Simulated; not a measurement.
## CaSiO3: do the settings matter for the field gradients?

Cell: a COD entry whose atoms were relaxed with PBE, the cell held.

Space group P-1 (No. 2); a = 6.6501, b = 6.6970, c = 9.2986 Å, α = 69.58°, β = 83.46°, γ = 76.23°.

| site | Wyckoff | site symmetry | x | y | z |
| --- | --- | --- | --- | --- | --- |
| Ca1 | 2i | 1 | 0.7372 | 0.7565 | 0.0003 |
| Ca3 | 2i | 1 | 0.5743 | 0.9205 | 0.3356 |
| Ca5 | 2i | 1 | 0.9117 | 0.2679 | 0.3519 |
| Si7 | 2i | 1 | 0.4570 | 0.4763 | 0.3017 |
| Si9 | 2i | 1 | 0.2287 | 0.7256 | 0.0156 |
| Si11 | 2i | 1 | 0.1065 | 0.8366 | 0.2948 |
| O13 | 2i | 1 | 0.5452 | 0.2276 | 0.4046 |
| O15 | 2i | 1 | 0.6402 | 0.6114 | 0.2637 |
| O17 | 2i | 1 | 0.3623 | 0.4918 | 0.1375 |
| O19 | 2i | 1 | 0.1125 | 0.6565 | 0.9044 |
| O21 | 2i | 1 | 0.3725 | 0.9007 | 0.9399 |
| O23 | 2i | 1 | 0.0432 | 0.8081 | 0.1358 |
| O25 | 2i | 1 | 0.9113 | 0.8811 | 0.4080 |
| O27 | 2i | 1 | 0.2332 | 0.0280 | 0.2573 |
| O29 | 2i | 1 | 0.2529 | 0.5937 | 0.3889 |

One atom of each set is listed.

Reference run. The numbers come from a DFT calculation (PBE, plane waves and PAW, scalar-relativistic, 420 eV cutoff, Γ-centred 4×4×3 k-points, Fermi–Dirac smearing 0.02 eV).

(1) The input is changed as follows: `kpoints.mp_grid.grid`: [4, 4, 3] → [1, 1, 1]; `scf.max_iter`: not typed → 50. What happens to V_zz (10²¹ V/m²) and η?

## Answers

(1) 

```json
{"site": "Ca1", "V_zz reference": "3.42", "η reference": "0.67", "V_zz changed": "3.63", "η changed": "0.60"}
{"site": "Ca3", "V_zz reference": "2.26", "η reference": "0.74", "V_zz changed": "2.48", "η changed": "0.69"}
{"site": "Ca5", "V_zz reference": "-4.17", "η reference": "0.95", "V_zz changed": "-4.20", "η changed": "0.99"}
{"site": "Si7", "V_zz reference": "3.20", "η reference": "0.63", "V_zz changed": "3.09", "η changed": "0.72"}
{"site": "Si11", "V_zz reference": "3.11", "η reference": "0.42", "V_zz changed": "3.08", "η changed": "0.46"}
{"site": "O13", "V_zz reference": "4.18", "η reference": "0.36", "V_zz changed": "3.89", "η changed": "0.44"}
{"site": "O15", "V_zz reference": "4.53", "η reference": "0.27", "V_zz changed": "4.28", "η changed": "0.02"}
{"site": "O19", "V_zz reference": "4.56", "η reference": "0.25", "V_zz changed": "4.57", "η changed": "0.40"}
{"site": "O21", "V_zz reference": "4.57", "η reference": "0.04", "V_zz changed": "4.61", "η changed": "0.02"}
{"site": "O25", "V_zz reference": "3.77", "η reference": "0.43", "V_zz changed": "3.69", "η changed": "0.62"}
{"site": "O27", "V_zz reference": "4.31", "η reference": "0.19", "V_zz changed": "4.13", "η changed": "0.09"}
{"site": "O29", "V_zz reference": "6.93", "η reference": "0.68", "V_zz changed": "6.61", "η changed": "0.73"}
```

The largest change of V_zz is on O29, from 6.93 to 6.61. The whole tensor moves most on O15, by 0.70 along its most changed direction. In per cent, |V_zz| changes by +1 to +10 on Ca, -3 to -1 on Si, -7 to +1 on O (all sites that start above 0.5). Where |V_zz| stays above 0.1 and the axes keep their order, η moves most on O15, from 0.27 to 0.02. On O27 V_xx and V_yy change places (or their axes turn by over 50°), so the two values of η hide a larger change. The table leaves out 3 of the 15 sites, with |V_zz| up to 7.27; their tensors move by 0.22 at most along any direction. The statements above cover all sites. The changed input holds the Γ point alone as its k-mesh, so its numbers aren't properties of the crystal.

Of two timed runs behind this (inputs of 30 atoms), the shorter took 9.3 s of wall time and the longer 7.1 min, on one thread of Arm Neoverse V2. Launch command: `dft run input.yaml --threads 1 --pin off --max-ram 3072MiB --backend cpu --events-out ev --progress --plain --runs-dir out`. The hosts were shared, and the program was a development build.
